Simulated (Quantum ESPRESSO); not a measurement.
A run of Quantum ESPRESSO 7.5:

pw.in

```
&CONTROL
  calculation = 'scf'
  prefix = 'pwscf'
  outdir = './tmp'
  pseudo_dir = './pseudo'
  tprnfor = .true.
  tstress = .true.
  disk_io = 'low'
/
&SYSTEM
  ibrav = 0
  nat = 2
  ntyp = 2
  ecutwfc = 82
  nbnd = 9
  occupations = 'smearing'
  smearing = 'fd'
  degauss = 0.00367493
/
&ELECTRONS
  conv_thr = 4d-10
  electron_maxstep = 120
  mixing_beta = 0.5
/
ATOMIC_SPECIES
Si    28.0850 Si.upf
C     12.0110 C.upf
CELL_PARAMETERS angstrom
   0.0000000000    2.1790000000    2.1790000000
   2.1790000000    0.0000000000    2.1790000000
   2.1790000000    2.1790000000    0.0000000000
ATOMIC_POSITIONS crystal
Si     0.0000000000    0.0000000000    0.0000000000
C      0.7500000000    0.7500000000    0.7500000000
K_POINTS automatic
6 6 6 0 0 0
```

Contents of nscf.in:

```
&CONTROL
  calculation = 'nscf'
  prefix = 'pwscf'
  outdir = './tmp'
  pseudo_dir = './pseudo'
  disk_io = 'low'
/
&SYSTEM
  ibrav = 0
  nat = 2
  ntyp = 2
  ecutwfc = 82
  nbnd = 16
  occupations = 'smearing'
  smearing = 'fd'
  degauss = 0.00367493
  nosym = .true.
  noinv = .true.
/
&ELECTRONS
  conv_thr = 1d-09
  electron_maxstep = 120
  mixing_beta = 0.5
  diago_full_acc = .true.
/
ATOMIC_SPECIES
Si    28.0850 Si.upf
C     12.0110 C.upf
CELL_PARAMETERS angstrom
   0.0000000000    2.1790000000    2.1790000000
   2.1790000000    0.0000000000    2.1790000000
   2.1790000000    2.1790000000    0.0000000000
ATOMIC_POSITIONS crystal
Si     0.0000000000    0.0000000000    0.0000000000
C      0.7500000000    0.7500000000    0.7500000000
K_POINTS crystal
216
  0.00000000   0.00000000   0.00000000 4.62962963e-03
  0.00000000   0.00000000   0.16666667 4.62962963e-03
  0.00000000   0.00000000   0.33333333 4.62962963e-03
  0.00000000   0.00000000   0.50000000 4.62962963e-03
  0.00000000   0.00000000   0.66666667 4.62962963e-03
  0.00000000   0.00000000   0.83333333 4.62962963e-03
[... 208 lines left out ...]
  0.83333333   0.83333333   0.66666667 4.62962963e-03
  0.83333333   0.83333333   0.83333333 4.62962963e-03
```

Contents of pw2wan.in:

```
&INPUTPP
  prefix = 'pwscf'
  outdir = './tmp'
  seedname = 'w'
  write_mmn = .true.
  write_amn = .true.
/
```

Contents of bands.in:

```
&CONTROL
  calculation = 'bands'
  prefix = 'pwscf'
  outdir = './tmp'
  pseudo_dir = './pseudo'
  disk_io = 'low'
/
&SYSTEM
  ibrav = 0
  nat = 2
  ntyp = 2
  ecutwfc = 82
  nbnd = 16
  occupations = 'smearing'
  smearing = 'fd'
  degauss = 0.00367493
/
&ELECTRONS
  conv_thr = 1d-08
  electron_maxstep = 120
  mixing_beta = 0.5
  diago_full_acc = .true.
/
ATOMIC_SPECIES
Si    28.0850 Si.upf
C     12.0110 C.upf
CELL_PARAMETERS angstrom
   0.0000000000    2.1790000000    2.1790000000
   2.1790000000    0.0000000000    2.1790000000
   2.1790000000    2.1790000000    0.0000000000
ATOMIC_POSITIONS crystal
Si     0.0000000000    0.0000000000    0.0000000000
C      0.7500000000    0.7500000000    0.7500000000
K_POINTS crystal
77
  0.00000000   0.00000000   0.00000000 1
  0.04166700   0.00000000   0.04166700 1
  0.08333300   0.00000000   0.08333300 1
  0.12500000   0.00000000   0.12500000 1
  0.16666700   0.00000000   0.16666700 1
  0.20833300   0.00000000   0.20833300 1
  0.25000000   0.00000000   0.25000000 1
  0.29166700   0.00000000   0.29166700 1
  0.33333300   0.00000000   0.33333300 1
  0.37500000   0.00000000   0.37500000 1
  0.41666700   0.00000000   0.41666700 1
  0.45833300   0.00000000   0.45833300 1
  0.50000000   0.00000000   0.50000000 1
  0.50000000   0.04166700   0.54166700 1
  0.50000000   0.08333300   0.58333300 1
  0.50000000   0.12500000   0.62500000 1
  0.50000000   0.16666700   0.66666700 1
  0.50000000   0.20833300   0.70833300 1
  0.50000000   0.25000000   0.75000000 1
  0.46875000   0.28125000   0.75000000 1
  0.43750000   0.31250000   0.75000000 1
  0.40625000   0.34375000   0.75000000 1
  0.37500000   0.37500000   0.75000000 1
  0.34615400   0.34615400   0.69230800 1
  0.31730800   0.31730800   0.63461500 1
  0.28846200   0.28846200   0.57692300 1
  0.25961500   0.25961500   0.51923100 1
  0.23076900   0.23076900   0.46153800 1
  0.20192300   0.20192300   0.40384600 1
  0.17307700   0.17307700   0.34615400 1
  0.14423100   0.14423100   0.28846200 1
  0.11538500   0.11538500   0.23076900 1
  0.08653800   0.08653800   0.17307700 1
  0.05769200   0.05769200   0.11538500 1
  0.02884600   0.02884600   0.05769200 1
  0.00000000   0.00000000   0.00000000 1
  0.05000000   0.05000000   0.05000000 1
  0.10000000   0.10000000   0.10000000 1
  0.15000000   0.15000000   0.15000000 1
  0.20000000   0.20000000   0.20000000 1
  0.25000000   0.25000000   0.25000000 1
  0.30000000   0.30000000   0.30000000 1
  0.35000000   0.35000000   0.35000000 1
  0.40000000   0.40000000   0.40000000 1
  0.45000000   0.45000000   0.45000000 1
  0.50000000   0.50000000   0.50000000 1
  0.51785700   0.46428600   0.51785700 1
  0.53571400   0.42857100   0.53571400 1
  0.55357100   0.39285700   0.55357100 1
  0.57142900   0.35714300   0.57142900 1
  0.58928600   0.32142900   0.58928600 1
  0.60714300   0.28571400   0.60714300 1
  0.62500000   0.25000000   0.62500000 1
  0.59375000   0.25000000   0.65625000 1
  0.56250000   0.25000000   0.68750000 1
  0.53125000   0.25000000   0.71875000 1
  0.50000000   0.25000000   0.75000000 1
  0.50000000   0.28125000   0.71875000 1
  0.50000000   0.31250000   0.68750000 1
  0.50000000   0.34375000   0.65625000 1
  0.50000000   0.37500000   0.62500000 1
  0.50000000   0.40625000   0.59375000 1
  0.50000000   0.43750000   0.56250000 1
  0.50000000   0.46875000   0.53125000 1
  0.50000000   0.50000000   0.50000000 1
  0.48214300   0.48214300   0.53571400 1
  0.46428600   0.46428600   0.57142900 1
  0.44642900   0.44642900   0.60714300 1
  0.42857100   0.42857100   0.64285700 1
  0.41071400   0.41071400   0.67857100 1
  0.39285700   0.39285700   0.71428600 1
  0.37500000   0.37500000   0.75000000 1
  0.62500000   0.25000000   0.62500000 1
  0.59375000   0.18750000   0.59375000 1
  0.56250000   0.12500000   0.56250000 1
  0.53125000   0.06250000   0.53125000 1
  0.50000000   0.00000000   0.50000000 1
```

Contents of w.win:

```
num_wann = 8
num_bands = 16
guiding_centres = true
dis_froz_max = 13.86
dis_num_iter = 600
dis_mix_ratio = 0.5
dis_conv_tol = 1.0d-9
num_iter = 400
conv_tol = 1.0d-9
conv_window = 4
num_print_cycles = 40
fermi_energy = 10.1804
bands_plot = true
write_hr = true
mp_grid = 6 6 6
begin projections
Si: s;p
C: s;p
end projections
begin unit_cell_cart
ang
  0.0000000000   2.1790000000   2.1790000000
  2.1790000000   0.0000000000   2.1790000000
  2.1790000000   2.1790000000   0.0000000000
end unit_cell_cart
begin atoms_frac
Si   0.0000000000   0.0000000000   0.0000000000
C    0.7500000000   0.7500000000   0.7500000000
end atoms_frac
begin kpoint_path
G   0.0000000000   0.0000000000   0.0000000000  X   0.5000000000   0.0000000000   0.5000000000
X   0.5000000000   0.0000000000   0.5000000000  W   0.5000000000   0.2500000000   0.7500000000
W   0.5000000000   0.2500000000   0.7500000000  K   0.3750000000   0.3750000000   0.7500000000
K   0.3750000000   0.3750000000   0.7500000000  G   0.0000000000   0.0000000000   0.0000000000
G   0.0000000000   0.0000000000   0.0000000000  L   0.5000000000   0.5000000000   0.5000000000
L   0.5000000000   0.5000000000   0.5000000000  U   0.6250000000   0.2500000000   0.6250000000
U   0.6250000000   0.2500000000   0.6250000000  W   0.5000000000   0.2500000000   0.7500000000
W   0.5000000000   0.2500000000   0.7500000000  L   0.5000000000   0.5000000000   0.5000000000
L   0.5000000000   0.5000000000   0.5000000000  K   0.3750000000   0.3750000000   0.7500000000
U   0.6250000000   0.2500000000   0.6250000000  X   0.5000000000   0.0000000000   0.5000000000
end kpoint_path
bands_num_points = 12
begin kpoints
  0.00000000   0.00000000   0.00000000
  0.00000000   0.00000000   0.16666667
  0.00000000   0.00000000   0.33333333
  0.00000000   0.00000000   0.50000000
  0.00000000   0.00000000   0.66666667
  0.00000000   0.00000000   0.83333333
[... 208 lines left out ...]
  0.83333333   0.83333333   0.66666667
  0.83333333   0.83333333   0.83333333
end kpoints
```

Potentials or basis: PseudoDojo 0.4.1 SR PBE standard.

Run with:

```console
$ OMP_NUM_THREADS=1 pw.x -in pw.in > pw.out
$ OMP_NUM_THREADS=1 pw.x -in nscf.in > nscf.out
$ wannier90.x -pp w
$ OMP_NUM_THREADS=1 pw2wannier90.x -in pw2wan.in > pw2wan.out
$ wannier90.x w
$ OMP_NUM_THREADS=1 pw.x -in bands.in > bands.out
```

Hardware: 1 thread of Intel(R) Xeon(R) 6975P-C (Granite Rapids), on a shared host.

How long does it take, and how much memory?

It took 74 s on 1 thread of Intel(R) Xeon(R) 6975P-C (Granite Rapids) (shared host), peak memory 0.12 GiB. Counts: scf iterations 9, k pools 1, bands 9, k points 16, g dense 14067.
